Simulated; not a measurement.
Input and command of a calculation (plane waves; scalar-relativistic PAW potentials unless the input names others):

```yaml
crystal:
  lattice:
    - [-2.0095, 2.0095, 6.614]
    - [2.0095, -2.0095, 6.614]
    - [2.0095, 2.0095, -6.614]
  atoms:
    - { symbol: Ba, position: [0.0, 0.0, 0.0] }
    - { symbol: Zn, position: [0.75, 0.25, 0.5] }
    - { symbol: Zn, position: [0.25, 0.75, 0.5] }
    - { symbol: P, position: [0.3607, 0.3607, 0.0] }
    - { symbol: P, position: [0.6393, 0.6393, 0.0] }
basis:
  ecutwfc: 420
kpoints:
  mp_grid: { grid: [12, 12, 12] }
hamiltonian:
  xc: pbe
scf:
  occupations: { method: gaussian, width: 0.1 }
  n_extra_bands: 2
  convergence: { dr2_threshold: 1.0e-05 }
output:
  forces: true
  eigenvalues: true
  stress: true
```

```bash
dft run input.yaml --threads 1 --pin off --max-ram 2560MiB --backend cpu --events-out ev --progress --plain --runs-dir out
```

Abridged log:
```
Warning: scf.convergence.dr2_threshold = 1e-5 eV is looser than this run's default, which is 1e-7 eV or tighter. The error in the forces grows as the threshold's square root, so leave the key out unless less accurate forces are enough
Warning: output.stress: scf.convergence.dr2_threshold = 1e-5 eV is looser than the 5e-10 eV advised for a printed stress (1e-10 eV for each atom of the cell: 5). ...
Basis set: ecut = 420 eV, 2083 PW (Γ), FFT grids on a1+a3, a2+a3, a3, exchange–correlation on 54×54×100 points (8 copies of the dense FFT grid, shifted against one another)
Bands: 24, of which v1, the nominal top of the filled ones, is band 22 counted from 1 (21 counted from 0)
Symmetry: 16 space group operations
k-points: 163 of 1728
SCF iter   1: F=—  HF=-14102.377888 eV  |F-HF|=—  |Δ(HF+E_count)|=         —  Δρ=1.93e-3  dr2=6.33e-3  ethr=1.77e-3  ⟨swp⟩=7.6  Hψ=20688  notcnv=0
SCF iter   2: F=—  HF=-14102.375986 eV  |F-HF|=—  |Δ(HF+E_count)|=   1.90e-3  Δρ=1.25e-3  dr2=2.66e-3  ethr=1.44e-5  ⟨swp⟩=2.3  Hψ=8749  notcnv=0
SCF iter   3: F=—  HF=-14102.375931 eV  |F-HF|=—  |Δ(HF+E_count)|=   5.51e-5  Δρ=3.89e-4  dr2=2.35e-4  ethr=6.04e-6  ⟨swp⟩=3.0  Hψ=7418  notcnv=0
SCF iter   4: F=—  HF=-14102.375923 eV  |F-HF|=—  |Δ(HF+E_count)|=   7.25e-6  Δρ=2.22e-4  dr2=8.74e-5  ethr=5.35e-7  ⟨swp⟩=2.0  Hψ=6424  notcnv=0
SCF iter   5: F=—  HF=-14102.375918 eV  |F-HF|=—  |Δ(HF+E_count)|=   5.32e-6  Δρ=1.63e-4  dr2=3.72e-5  ethr=1.99e-7  ⟨swp⟩=2.0  Hψ=6539  notcnv=0
SCF iter   6: F=-14102.375909 eV  HF=-14102.375915 eV  |F-HF|=5.51e-6  |Δ(HF+E_count)|=   3.34e-6  Δρ=6.56e-5  dr2=8.58e-6  ethr=2.27e-8  ⟨swp⟩=5.8  Hψ=22282  notcnv=0
SCF 1 converged in 6 iterations: F = -14102.375909 eV  dr2 = 8.58e-6
SCF converged after 6 iterations
Free energy (F): -14102.375909 eV
Harris-Foulkes:  -14102.375915 eV  (|F-HF|=5.51e-6)
Internal energy: -14102.375354 eV  (E = F + TS)
E sigma→0 (E₀):  -14102.375632 eV
Entropy (-TS):   -0.000555 eV (-0.111 meV/atom)
Fermi energy:    9.298631 eV
--- Forces (eV/Å), atoms counted from 1 ---
  atom   1  Ba     0.00000000     0.00000000     0.00000000
  atom   2  Zn     0.00000000     0.00000000     0.00000000
  atom   3  Zn     0.00000000     0.00000000     0.00000000
  atom   4  P      0.00000000     0.00000000    -0.00351377
  atom   5  P      0.00000000     0.00000000     0.00351377
--- Stress (GPa, compression-positive) ---
        0.415213       0.000000       0.000000
        0.000000       0.415213       0.000000
        0.000000       0.000000       0.358326
  P = ⅓ Tr σ = 0.3963 GPa (3.963 kbar)
```

Apart from outputs, the input differs from a reference run on usual settings in scf.n_extra_bands: not typed → 2; scf.convergence.dr2_threshold: not typed → 1e-05. The reference, at the same geometry (not necessarily relaxed), gave pressure 0.39 GPa, largest force 0.003 eV/Å, no gap on the mesh. This run converged in 6 SCF iterations (reference: 8) with an energy at zero smearing within 0.01 meV/atom of the reference's, pressure 0.40 GPa, largest force 0.004 eV/Å, no gap on the mesh. Its SCF threshold is looser than usual, yet energy, pressure and forces hardly moved.

The run took 35 s on 1 thread of Intel(R) Xeon(R) Platinum 8259CL CPU @ 2.50GHz (Skylake/Cascade Lake), on a shared host, peak memory 0.63 GiB.